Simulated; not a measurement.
The elements of this relaxed crystal are hidden behind letters.

```
lattice vectors (Å)
   5.6512    0.0000    0.0000
  -2.8256    4.8941    0.0000
   0.0000    0.0000    5.2156
fractional positions
X 0.3395 0.0000 0.0000
X 0.3395 0.3395 0.5000
X 0.0000 0.3395 0.0000
X 0.6605 0.0000 0.5000
X 0.6605 0.6605 0.0000
X 0.0000 0.6605 0.5000
Z 0.3333 0.6667 0.2500
Z 0.6667 0.3333 0.7500
```

The calculation used an electronic-structure code, DFT PBE, scalar-relativistic, plane waves, PAW. The final run on the 8-atom cell used 420 eV, a Γ-centred 12×12×8 mesh, 0.10 eV smearing and no spin polarisation.

```
Space group                                : P6_322 (No. 182)
Conventional cell                          : a = 5.651 Å, c = 5.216 Å
Volume per atom                            : 18.03 Å³
Density                                    : 6.67 g/cm³
Formation energy                           : −1.39 eV/atom
Gap on the 12×12×8 mesh of the 8-atom cell : 0 eV (a metal)
```

Energies are uncorrected and count from the elements' standard states at the same level.

Q: X is a d-block element of period 5 and Z is a p-block element of period 2. Which elements are they?

A: X = Zr, Z = O, so the formula is Zr3O. Density times volume gives a mean mass of 6.67 × 18.03/1.6605 = 72.4 u per atom, and this set has 72.4 u. Zr is surrounded by 2 O at 2.28 Å and 12 Zr at 3.18–3.32 Å; around O lie 6 Zr at 2.28 Å. Other sets within the hints have nearly the same mass, so mass alone doesn't settle it; this one was computed.

Symmetry constrained the relaxation, so the result can be a saddle point.

Wall-clock times with 8 atoms in the input, where recorded: PBE single point (2 runs), 12 to 58 s each; PBE cell relaxation (2 runs), 75 s to 4.5 min each. They ran on one thread of Arm Neoverse V2. Launch command: `dft run input.yaml --threads 1 --pin off --max-ram 2560MiB --backend cpu --events-out ev --progress --plain --runs-dir out`. The times give a sense of scale, and aren't a controlled comparison. The hosts were shared, and the program was a development build.
